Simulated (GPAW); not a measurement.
# HfS2 (P-3m1) in GPAW: settings compared

One crystal, HfS2, is run at these levels: PBE+D3(BJ), WC, PBE; tasks: Born charges, band structure, equation of state.

Program: GPAW 26.7.0. These are calculated values, not measurements. Logs are shortened: lines on timing, memory, paths and dates and some standing lists are left out, and cuts for length are marked. The log counts tension as positive stress, the text compression.

**What was measured.**

From “Stress-Tuned Optical Transitions in Layered 1T-MX2 (M= Hf, Zr, Sn; X= S, Se) Crystals”, 2022, arxiv:2210.12074, for a bulk crystal of HfS2: band gap 1.96 eV (indirect).

The runs below are set against these values where they give the same quantity.

## 1. The crystal as given

It takes space group P-3m1 (No. 164, trigonal). Conventional cell: a = 3.640 Å, b = 3.640 Å, c = 6.056 Å, α = 90.00°, β = 90.00°, γ = 120.00°. Around Hf (site symmetry -3m) lie 6 S at 2.54 Å. S (site symmetry 3m) is surrounded by 3 Hf at 2.54 Å.

The cell is a database's computed one.

## 2. Born charges, PBE+D3(BJ)

Input file run.py:

```python
import json
import numpy as np
from ase import Atoms
from ase.calculators.mixing import SumCalculator
from ase.constraints import FixSymmetry
from ase.io import read, write
from ase.optimize import BFGS
from dftd3.ase import DFTD3
from phonopy import Phonopy
from phonopy.structure.atoms import PhonopyAtoms
from gpaw import GPAW, PW
from gpaw.berryphase import polarization_phase

atoms = read('HfS2.xyz')

calc = GPAW(mode=PW(510),
            xc='PBE',
            kpts={'size': (5, 5, 3), 'gamma': True},
            occupations={'name': 'fermi-dirac', 'width': 0.01},
            setups={'S': 'v3'},
            nbands=-12,
            convergence={'density': 1e-06, 'eigenstates': 1e-09},
            maxiter=150,
            txt='gpaw.txt')
atoms.calc = SumCalculator([calc, DFTD3(method='pbe', damping='d3bj')])
atoms.set_constraint(FixSymmetry(atoms))
BFGS(atoms, trajectory='relax.traj', logfile='-').run(fmax=0.005, steps=40)
atoms.set_constraint()
energy = atoms.get_potential_energy()
forces = atoms.get_forces()
stress = atoms.get_stress()
calc.write('gs.gpw')
write('result.traj', atoms)
print('Cell:', atoms.cell.cellpar().round(4))
print(atoms.get_scaled_positions().round(5))

n = len(atoms)
unit = PhonopyAtoms(symbols=atoms.get_chemical_symbols(), cell=atoms.cell[:], scaled_positions=atoms.get_scaled_positions())
ph = Phonopy(unit, supercell_matrix=np.eye(3, dtype=int), primitive_matrix=np.eye(3), symprec=1e-4)
ph.generate_displacements(distance=0.02, is_plusminus=True)
forces, phases = [], []
for i, move in enumerate(ph.dataset['first_atoms']):
    b = atoms.copy()
    b.positions[move['number']] += move['displacement']
    c = GPAW(mode=PW(510),
             xc='PBE',
             kpts={'size': (5, 5, 3), 'gamma': True},
             occupations={'name': 'fermi-dirac', 'width': 0.01},
             setups={'S': 'v3'},
             nbands=-12,
             convergence={'density': 1e-06, 'eigenstates': 1e-09},
             maxiter=150,
             symmetry='off',
             txt=f'disp-{i:02d}.txt')
    b.calc = SumCalculator([c, DFTD3(method='pbe', damping='d3bj')])
    f = b.get_forces()
    forces.append(f - f.mean(axis=0))
    c.write('disp.gpw', 'all')
    phases.append(polarization_phase(gpw_wfs='disp.gpw')['phase_c'])
    print(move['number'], np.round(move['displacement'], 4), 'phases', phases[-1].round(5), flush=True)

# each pair of opposite moves, with its images under the space group
ops, cell, spos = ph.symmetry.symmetry_operations, atoms.cell[:].T, atoms.get_scaled_positions()
moves, dipoles = [[] for a in atoms], [[] for a in atoms]
for move, up, down in zip(ph.dataset['first_atoms'][::2], phases[::2], phases[1::2]):
    dphi = (up - down + np.pi) % (2 * np.pi) - np.pi
    dp = dphi @ atoms.cell[:] / (2 * np.pi)  # e A
    for w, t in zip(ops['rotations'], ops['translations']):
        x = w @ spos[move['number']] + t - spos
        b = np.linalg.norm(x - x.round(), axis=1).argmin()
        R = cell @ w @ np.linalg.inv(cell)
        moves[b].append(R @ move['displacement'] * 2)
        dipoles[b].append(R @ dp)
Z = np.array([np.linalg.lstsq(np.array(u), np.array(p), rcond=None)[0].T for u, p in zip(moves, dipoles)])  # Z[a, i, j] = dp_i / du_j
ph.forces = forces
ph.produce_force_constants()
ph.symmetrize_force_constants()
H = ph.force_constants.transpose(0, 2, 1, 3).reshape((3 * n, 3 * n))
rule = Z.sum(axis=0)
print('Sum of the charges:')
print(rule.round(4))
Z -= rule / n
for a in atoms:
    print(a.symbol)
    print(Z[a.index].round(3))
w = np.repeat(atoms.get_masses()**-0.5, 3)
omega2, modes = np.linalg.eigh(H * w * w[:, None])
nu = np.sign(omega2) * abs(omega2)**0.5 * 521.4709  # cm^-1
dipoles = np.einsum('aij,ajm->mi', Z, (modes * w[:, None]).reshape((n, 3, -1)))  # e / amu^0.5
optical = np.argsort(abs(omega2))[3:]
eps_ion = sum(np.outer(dipoles[m], dipoles[m]) / omega2[m] for m in optical) * 4 * np.pi * 14.399645 / atoms.get_volume()
for m in range(3 * n):
    print(f'{nu[m]:9.2f} cm^-1  IR {(dipoles[m]**2).sum():8.4f} e^2/amu')
print('Lattice part of the dielectric tensor:')
print(eps_ion.round(3))
json.dump({'Z': Z.tolist(), 'rule': rule.tolist(), 'nu': nu.tolist(), 'ir': (dipoles**2).sum(1).tolist(), 'eps_ion': eps_ion.tolist()},
          open('born.json', 'w'))
```

Input file HfS2.xyz:

```xyz
3
Lattice="3.6396641800 0.0000000000 0.0000000000 -1.8198320900 3.1520416411 0.0000000000 0.0000000000 0.0000000000 6.0555624700" Properties=species:S:1:pos:R:3 pbc="T T T"
Hf     0.0000000000      0.0000000000      0.0000000000
S     -0.0000000002      2.1013610942      1.4294031071
S      1.8198320902      1.0506805469      4.6261593629
```

Potentials or basis: GPAW PAW data sets (gpaw-data 1.2.1), newer versions, pw.

Run with:

```
> OMP_NUM_THREADS=1 python run.py
```

gpaw.txt:

```text
__  _  _
 | _ |_)|_||  |
 |__||  | ||/\| - 26.7.0

Input parameters:
  mode=PW(ecut=510.0),
  convergence={'density': 1e-06, 'eigenstates': 1e-09},
  kpts=MonkhorstPack(size=(5, 5, 3), gamma=True),
  maxiter=150,
  nbands=-12,
  occupations=Occupations(name='fermi-dirac', width=0.01),
  setups={'S': 'v3'},
  xc=XC(name='PBE')

Diagonalizing LCAO Hamiltonian
Converting LCAO to pw mode

            S

        S

       Hf
[... 8 lines left out ...]
Unit cell  # Å
| periodic |         x |        y |        z |  lengths |     angles |
|----------|-----------|----------|----------|----------|------------|
|      yes |  3.639664 | 0.000000 | 0.000000 | 3.639664 |  90.000000 |
|      yes | -1.819832 | 3.152042 | 0.000000 | 3.639664 |  90.000000 |
|      yes |  0.000000 | 0.000000 | 6.055562 | 6.055562 | 120.000000 |

Number of symmetries: 12
Symmetry operations  # r_c * U_cc + t_c -> r_c
|    | kind |            matrix            |
|----|------|------------------------------|
|  0 |  σ   |  1, 1, 0,  0,-1, 0,  0, 0, 1 |
|  1 |  S6  |  1, 1, 0, -1, 0, 0,  0, 0,-1 |
|  2 |  E   |  1, 0, 0,  0, 1, 0,  0, 0, 1 |
|  3 |  C2  |  1, 0, 0, -1,-1, 0,  0, 0,-1 |
|  4 |  C2  |  0, 1, 0,  1, 0, 0,  0, 0,-1 |
|  5 |  C3  |  0, 1, 0, -1,-1, 0,  0, 0, 1 |
|  6 |  S6  |  0,-1, 0,  1, 1, 0,  0, 0,-1 |
|  7 |  σ   |  0,-1, 0, -1, 0, 0,  0, 0, 1 |
|  8 |  σ   | -1, 0, 0,  1, 1, 0,  0, 0, 1 |
|  9 |  i   | -1, 0, 0,  0,-1, 0,  0, 0,-1 |
| 10 |  C3  | -1,-1, 0,  1, 0, 0,  0, 0, 1 |
| 11 |  C2  | -1,-1, 0,  0, 1, 0,  0, 0,-1 |

BZ-sampling:
  Number of BZ points: 75
  Number of IBZ points: 12

  Monkhorst-Pack size: [5, 5, 3]
  Monkhorst-Pack shift: [0, 0, 0]

K-points  # in reciprocal-cell coordinates
|     |                                coordinates |     weight |
|-----|--------------------------------------------|------------|
|   0 | (  0.00000000,   0.00000000,   0.00000000) | 0.01333333 |
|   1 | (  0.00000000,   0.00000000,   0.33333333) | 0.02666667 |
|   2 | (  0.20000000,   0.00000000,  -0.33333333) | 0.08000000 |
|   3 | (  0.20000000,   0.00000000,   0.00000000) | 0.08000000 |
|   4 | (  0.20000000,   0.00000000,   0.33333333) | 0.08000000 |
|   5 | (  0.40000000,  -0.20000000,   0.00000000) | 0.08000000 |
|   6 | (  0.40000000,  -0.20000000,   0.33333333) | 0.16000000 |
|   7 | (  0.40000000,   0.00000000,  -0.33333333) | 0.08000000 |
|   8 | (  0.40000000,   0.00000000,   0.00000000) | 0.08000000 |
|   9 | (  0.40000000,   0.00000000,   0.33333333) | 0.08000000 |
| ... |                                            |            |
|  11 | (  0.40000000,   0.40000000,   0.33333333) | 0.16000000 |

Plane wave coefficients: 1834
Cutoff: 510.0 eV

Spin-components: 1 (collinear spins)
Bands:           24
Projectors:      16
Spin-degeneracy: 2
Datatype:        complex128

Parallelization:
  kpt:    1
  domain: 1
  band:   1

Density:
  Valence electrons: 24.0
  Components: 1
  Grid points: [20 20 32]
  Charge: 0.0  # |e|

Potential:
  Grid points: [20 20 32]

species:
  Hf:
    name:    Hafnium
    Z:       72.0
    valence: 12
    core:    60
    charge:  0.0  # [|e|]
    compensation charges:
      type: gauss
      rc: 0.41  # [Å]
      lmax: 2
    cutoffs:
      filter: 2.36  # [Å]
      core: 4.02  # [Å]
    projectors
    | kind |    occ | energy [eV] | rcut [Å] |
    |------|--------|-------------|----------|
    |   5s |  2.000 |     -66.831 |    1.397 |
    |   6s |  2.000 |      -5.097 |    1.397 |
    |   5p |  6.000 |     -35.599 |    1.307 |
    |   6p |  0.000 |      -1.401 |    1.307 |
    |   5d |  2.000 |      -2.699 |    1.334 |
    |    d |        |      24.513 |    1.334 |

    Using partial waves for Hf as LCAO basis

  S:
    name:    Sulfur
    Z:       16.0
    valence: 6
    core:    10
    charge:  0.0  # [|e|]
    compensation charges:
      type: gauss
      rc: 0.26  # [Å]
      lmax: 2
    cutoffs:
      filter: 2.13  # [Å]
      core: 1.67  # [Å]
    projectors
    | kind |    occ | energy [eV] | rcut [Å] |
    |------|--------|-------------|----------|
    |   3s |  2.000 |     -17.256 |    1.217 |
    |   3p |  4.000 |      -7.009 |    0.953 |
    |    s |        |       9.955 |    1.217 |
    |    p |        |      20.203 |    0.953 |
    |    d |        |       0.000 |    0.847 |

    Using partial waves for S as LCAO basis

Reference energy: -431603.157604  # eV

eigensolver:
  PPCG
  Converge bands: occupied
  niter=2

density mixing:
  MSR1-Mixer
  Pratt-step length: 0.05
  Maximum mixing coefficient: 0.75
  Old densities: 10
  SVD Regularization: 0.005
  Good broyden scale: 1.0
  Trust region scale: 1.0
  Backstep threshold: 4.0
  History deletion threshold: 6.0
  Fourier metric: weight=20.0, sigma=0.015

occupation numbers:
  Fermi-Dirac:
    width: 0.0100  # eV

poisson solver:
  ecut: 4080.0  # eV

xc functional:
  name: PBE with 2 nearest neighbor stencil

convergence criteria:
- Maximum integral of absolute [dens]ity change: 1e-06 electrons / valence electron
- Maximum integral of absolute [eigenst]ate change: 1e-09 eV^2 / valence electron
- Maximum [total energy] change in last 3 cyles: 0.0005 eV / valence electron
maximum number of iterations: 150

SCF iterations
|iter     | |      energy | eigst |  dens |
|---------|-|-------------|-------|-------|
|iter:   1| |  -21.166939 | -0.06 |       |
|iter:   2| |  -20.986111 | -1.65 | -1.01 |
|iter:   3| |  -20.351463 | -1.30 | -1.06 |
|iter:   4| |  -20.347031 | -2.46 | -1.56 |
|iter:   5| |  -20.344501c| -3.34 | -1.82 |
|iter:   6| |  -20.344295c| -3.67 | -2.07 |
|iter:   7| |  -20.344307c| -5.29 | -3.30 |
|iter:   8| |  -20.344309c| -6.56 | -3.71 |
|iter:   9| |  -20.344309c| -7.79 | -4.61 |
|iter:  10| |  -20.344309c| -9.10c| -5.44 |
|iter:  11| |  -20.344309c| -9.31c| -5.92 |
|iter:  12| |  -20.344309c|-10.03c| -6.56c|
[... 43 lines left out ...]
Gap: 1.298 eV
Transition (v -> c):
  (s=0, k=0, n=11, [0.00, 0.00, 0.00]) -> (s=0, k=7, n=12, [0.40, 0.00, -0.33])
Direct/indirect transitions are different
Direct gap: 1.976 eV
Transition at: (s=0, k=3, n=11, [0.20, 0.00, 0.00])

Forces  # eV/Ang
|        x |        y |        z |
|----------|----------|----------|
| -0.00000 |  0.00000 |  0.00000 |  # Hf   0
| -0.00000 | -0.00000 |  0.22539 |  # S    1
|  0.00000 |  0.00000 | -0.22539 |  # S    2

            S
[... 25 lines left out ...]
SCF iterations
|iter     | |      energy | eigst |  dens |
|---------|-|-------------|-------|-------|
|iter:   1| |  -20.346100c| -3.88 |       |
|iter:   2| |  -20.345988c| -5.54 | -2.85 |
|iter:   3| |  -20.345719c| -4.87 | -2.92 |
|iter:   4| |  -20.345713c| -5.53 | -3.40 |
|iter:   5| |  -20.345698c| -5.97 | -3.43 |
|iter:   6| |  -20.345696c| -6.72 | -3.91 |
|iter:   7| |  -20.345696c| -8.47 | -4.75 |
|iter:   8| |  -20.345696c| -9.72c| -5.14 |
|iter:   9| |  -20.345696c|-10.16c| -5.79 |
|iter:  10| |  -20.345696c|-10.97c| -6.44c|

Converged in 10 steps
Energy contributions relative to reference atoms: (reference = -431603.157604)

Energy contributions:
  Kinetic:          22.240448
  Coulomb:         -24.375832
  Zero:             -0.422236
  External:          0.000000
  Xc:              -17.788077
  Entropy:          -0.000000
  Spinorbit:         0.000000
  ----------------------------
  Free energy:     -20.345696
  Extrapolated:    -20.345696
[... 28 lines left out ...]
Gap: 1.288 eV
Transition (v -> c):
  (s=0, k=0, n=11, [0.00, 0.00, 0.00]) -> (s=0, k=7, n=12, [0.40, 0.00, -0.33])
Direct/indirect transitions are different
Direct gap: 1.975 eV
Transition at: (s=0, k=3, n=11, [0.20, 0.00, 0.00])

Forces  # eV/Ang
|        x |       y |        z |
|----------|---------|----------|
| -0.00000 | 0.00000 |  0.00000 |  # Hf   0
|  0.00000 | 0.00000 |  0.18335 |  # S    1
|  0.00000 | 0.00000 | -0.18335 |  # S    2

            S
[... 25 lines left out ...]
SCF iterations
|iter     | |      energy | eigst |  dens |
|---------|-|-------------|-------|-------|
|iter:   1| |  -20.357135c| -2.55 |       |
|iter:   2| |  -20.354685c| -4.20 | -2.18 |
|iter:   3| |  -20.348937c| -3.55 | -2.25 |
|iter:   4| |  -20.348814c| -4.18 | -2.72 |
|iter:   5| |  -20.348453c| -4.61 | -2.74 |
|iter:   6| |  -20.348418c| -5.36 | -3.23 |
|iter:   7| |  -20.348418c| -7.12 | -4.08 |
|iter:   8| |  -20.348418c| -8.38 | -4.47 |
|iter:   9| |  -20.348418c| -9.76c| -5.12 |
|iter:  10| |  -20.348418c|-10.25c| -5.75 |
|iter:  11| |  -20.348418c|-10.73c| -6.35c|

Converged in 11 steps
Energy contributions relative to reference atoms: (reference = -431603.157604)

Energy contributions:
  Kinetic:          20.528606
  Coulomb:         -22.945916
  Zero:             -0.423176
  External:          0.000000
  Xc:              -17.507932
  Entropy:          -0.000000
  Spinorbit:         0.000000
  ----------------------------
  Free energy:     -20.348418
  Extrapolated:    -20.348418
[... 28 lines left out ...]
Gap: 1.241 eV
Transition (v -> c):
  (s=0, k=0, n=11, [0.00, 0.00, 0.00]) -> (s=0, k=7, n=12, [0.40, 0.00, -0.33])
Direct/indirect transitions are different
Direct gap: 1.975 eV
Transition at: (s=0, k=3, n=11, [0.20, 0.00, 0.00])

Forces  # eV/Ang
|       x |        y |        z |
|---------|----------|----------|
| 0.00000 |  0.00000 |  0.00000 |  # Hf   0
| 0.00000 | -0.00000 | -0.01051 |  # S    1
| 0.00000 | -0.00000 |  0.01051 |  # S    2

Stress tensor  # eV/Ang^3
|         x |         y |         z |
|-----------|-----------|-----------|
| -0.007046 |  0.000000 |  0.000000 |
| -0.000000 | -0.007046 |  0.000000 |
|  0.000000 |  0.000000 | -0.006367 |

# Writing to gs.gpw (mode='')
```

Run time: 2.5 min. Hardware: 1 thread of INTEL XEON PLATINUM 8581C at 2.10GHz (Emerald Rapids), shared host; peak memory 0.49 GiB.

Results:

| Property | Result |
| --- | --- |
| Free energy | -21.2950 eV |
| Pressure after relaxing | -1.3 GPa |
| Band gap on the k mesh | 1.24 eV, indirect (least direct gap 1.97 eV) |
| Born charges (mean of the diagonal) | Hf +4.97; S -2.49 e |
| Highest phonon frequency at Γ, LO-TO splitting left out | 322 cm⁻¹ |
| Dispersion energy per atom | -0.316 eV |

Stress tensor (GPa, compression positive):
```
-1.21  0.00  0.00
 0.00 -1.21  0.00
 0.00  0.00 -1.39
```

Final structure:
```
CELL_PARAMETERS angstrom
3.63966 0.00000 0.00000
-1.81983 3.15204 0.00000
0.00000 0.00000 6.05556
ATOMIC_POSITIONS crystal
Hf 0.00000 0.00000 0.00000
S 0.33333 0.66667 0.23922
S 0.66667 0.33333 0.76078
```

Phonon frequencies in cm⁻¹ (negative: imaginary):
```tsv
q point	frequencies
(0.000, 0.000, 0.000)	0 0 0 135 135 255 255 303 322
```

Born effective charge tensors (e):
atom 1, Hf
```
6.51 0.00 0.00
0.00 6.51 0.00
0.00 0.00 1.90
```
atom 2, S
```
-3.25  0.00  0.00
 0.00 -3.25  0.00
 0.00  0.00 -0.95
```
atom 3, S
```
-3.25  0.00  0.00
 0.00 -3.25  0.00
 0.00  0.00 -0.95
```

Caveat: the k mesh is coarse; the cutoff is short for stress and forces, so pressures can be off by a GPa or more; the LO-TO splitting is left out; spin-orbit coupling is left out, which moves the levels of the heavy elements; an odd mesh through Γ misses points on the zone boundary, where band edges often lie.

[end of part 1 of 2]
